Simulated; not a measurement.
Input for the program (plane-wave DFT, PAW):

```yaml
crystal:
  lattice:
    - [4.2581539142, 0.0, 0.0]
    - [-2.1290769571, 3.6876694629, 0.0]
    - [0.0, 0.0, 7.6392297803]
  atoms:
    - { symbol: In, position: [0.66666667, 0.33333333, 0.479427957] }
    - { symbol: In, position: [0.33333333, 0.66666667, -0.020572043] }
    - { symbol: As, position: [0.66666667, 0.33333333, 0.896072043] }
    - { symbol: As, position: [0.33333333, 0.66666667, 0.396072043] }
basis:
  ecutwfc: 420
kpoints:
  mp_grid: { grid: [12, 12, 6] }
hamiltonian:
  xc: pbe
scf:
  occupations: { method: gaussian, width: 0.1 }
output:
  forces: true
  stress: true
  eigenvalues: true
```

It can be run as
```bash
dft run input.yaml --threads 1 --pin off --backend cpu --events-out ev --progress --plain --runs-dir out  # memory cap (--max-ram) not shown
```

Computed with DFT PBE, scalar-relativistic, plane waves, PAW.

Part of what the program printed, abridged (iterations and final results):

```
SCF iter   1: F=—  HF=-20908.157378 eV  |F-HF|=—  |Δ(HF+E_count)|=         —  Δρ=2.34e-3  dr2=1.25e-2  ethr=1.77e-3  ⟨swp⟩=6.2  Hψ=11001  notcnv=0
SCF iter   2: F=—  HF=-20908.154027 eV  |F-HF|=—  |Δ(HF+E_count)|=   3.35e-3  Δρ=1.11e-3  dr2=2.92e-3  ethr=2.24e-5  ⟨swp⟩=1.7  Hψ=3475  notcnv=0
SCF iter   3: F=—  HF=-20908.153992 eV  |F-HF|=—  |Δ(HF+E_count)|=   3.46e-5  Δρ=3.40e-4  dr2=2.08e-4  ethr=5.21e-6  ⟨swp⟩=2.0  Hψ=3057  notcnv=0  defer=1
SCF iter   4: F=—  HF=-20908.154139 eV  |F-HF|=—  |Δ(HF+E_count)|=   1.47e-4  Δρ=1.15e-4  dr2=2.95e-5  ethr=3.71e-7  ⟨swp⟩=2.0  Hψ=4574  notcnv=0  defer=1
SCF iter   5: F=—  HF=-20908.154147 eV  |F-HF|=—  |Δ(HF+E_count)|=   7.12e-6  Δρ=4.42e-5  dr2=3.71e-6  ethr=5.27e-8  ⟨swp⟩=2.0  Hψ=4589  notcnv=0  defer=1
SCF iter   6: F=—  HF=-20908.154152 eV  |F-HF|=—  |Δ(HF+E_count)|=   5.66e-6  Δρ=1.71e-5  dr2=4.42e-7  ethr=6.63e-9  ⟨swp⟩=2.0  Hψ=4590  notcnv=0  defer=1
SCF iter   7: F=-20908.154153 eV  HF=-20908.154153 eV  |F-HF|=3.25e-8  |Δ(HF+E_count)|=   1.18e-6  Δρ=4.74e-6  dr2=3.66e-8  ethr=1.79e-10  ⟨swp⟩=9.3  Hψ=12204  notcnv=0
SCF 1 converged in 7 iterations: F = -20908.154153 eV  dr2 = 3.66e-8
SCF converged after 7 iterations
Free energy (F): -20908.154153 eV
Harris-Foulkes:  -20908.154153 eV  (|F-HF|=3.25e-8)
Internal energy: -20908.154152 eV  (E = F + TS)
E sigma→0 (E₀):  -20908.154153 eV
Entropy (-TS):   -0.000001 eV ( 0.000 meV/atom)
Fermi energy:    6.978626 eV
--- Per-component energies (eV) ---
  E_band       = -678.594041
  E_kinetic    = 692.671851
  E_local      = -6913.181869  (includes V_loc(G=0)·N_el)
  E_nonlocal   = -606.801696
  E_hartree    = 3324.329391
  E_xc         = -588.722943
  E_vxc        = -356.657143  (∫ρ·V_xc dr)
  E_paw        = -11980.640173  (= ΣΔE_a)
  E_vpaw       = -143.276668  (= ΣTr[D̂ρ^β])
  E_aug_tail   = 0.000067  (compensation charges beyond the density's cutoff)
  E_ewald      = -4835.808781
  E_smearing   = -0.000001  (= −TS)
--- Forces (eV/Å), atoms counted from 1 ---
  atom   1  In     0.00000000     0.00000000     1.20623316
  atom   2  In     0.00000000     0.00000000     1.20623316
  atom   3  As     0.00000000     0.00000000    -1.20624891
  atom   4  As     0.00000000     0.00000000    -1.20624891
--- Stress (GPa, compression-positive) ---
        6.475070       0.000000       0.000000
        0.000000       6.475070       0.000000
        0.000000       0.000000      -3.460920
  P = ⅓ Tr σ = 3.1631 GPa (31.631 kbar)
--- Band table (eV; the first three rows and the last of 76) ---
  k-point 0: bands = ["-28.1089", "-28.1089", "-28.1089", "-28.1089", "-28.0677", "-28.0677", "-28.0676", "-28.0676", "-28.0603", "-28.0602", "-7.7196", "-7.6634", "-7.6398", "-7.6398", "-7.6340", "-7.6340", "-7.5091", "-7.5091", "-7.4988", "-7.4988", "-4.6784", "-3.9384", "2.3937", "6.0571", "6.0571", "6.1158", "6.5635", "6.5635", "7.2026", "7.3279", "10.2596", "11.0039", "11.0039", "11.8717"]
  k-point 1: bands = ["-28.1089", "-28.1089", "-28.1089", "-28.1089", "-28.0677", "-28.0677", "-28.0676", "-28.0676", "-28.0603", "-28.0602", "-7.7160", "-7.6673", "-7.6394", "-7.6394", "-7.6345", "-7.6345", "-7.5084", "-7.5084", "-7.4995", "-7.4995", "-4.6367", "-3.9985", "2.5667", "5.5606", "6.0878", "6.0878", "6.5258", "6.5258", "7.3764", "7.5474", "10.3349", "11.0480", "11.0480", "11.7930"]
  k-point 2: bands = ["-28.1089", "-28.1089", "-28.1089", "-28.1089", "-28.0677", "-28.0677", "-28.0676", "-28.0676", "-28.0603", "-28.0602", "-7.7059", "-7.6779", "-7.6385", "-7.6385", "-7.6356", "-7.6356", "-7.5064", "-7.5064", "-7.5013", "-7.5013", "-4.5183", "-4.1528", "3.0540", "4.6560", "6.1737", "6.1737", "6.4260", "6.4260", "7.5113", "7.7761", "10.7573", "11.1760", "11.1760", "11.5991"]
  k-point 75: bands = ["-28.1092", "-28.1092", "-28.1089", "-28.1089", "-28.0678", "-28.0678", "-28.0676", "-28.0676", "-28.0599", "-28.0599", "-7.7812", "-7.7812", "-7.5842", "-7.5842", "-7.5565", "-7.5565", "-7.5132", "-7.5132", "-7.5060", "-7.5060", "-2.9509", "-2.9509", "1.0882", "1.0882", "3.4996", "3.4996", "5.8752", "5.8752", "8.7161", "8.7161", "11.6365", "11.6365", "12.2642", "12.2642"]
```

The calculation finished and met its thresholds.

Time and hardware: the PBE single point behind this (4 atoms in its input) took 22 s of wall time on one thread (processor not recorded). The program was a development build.
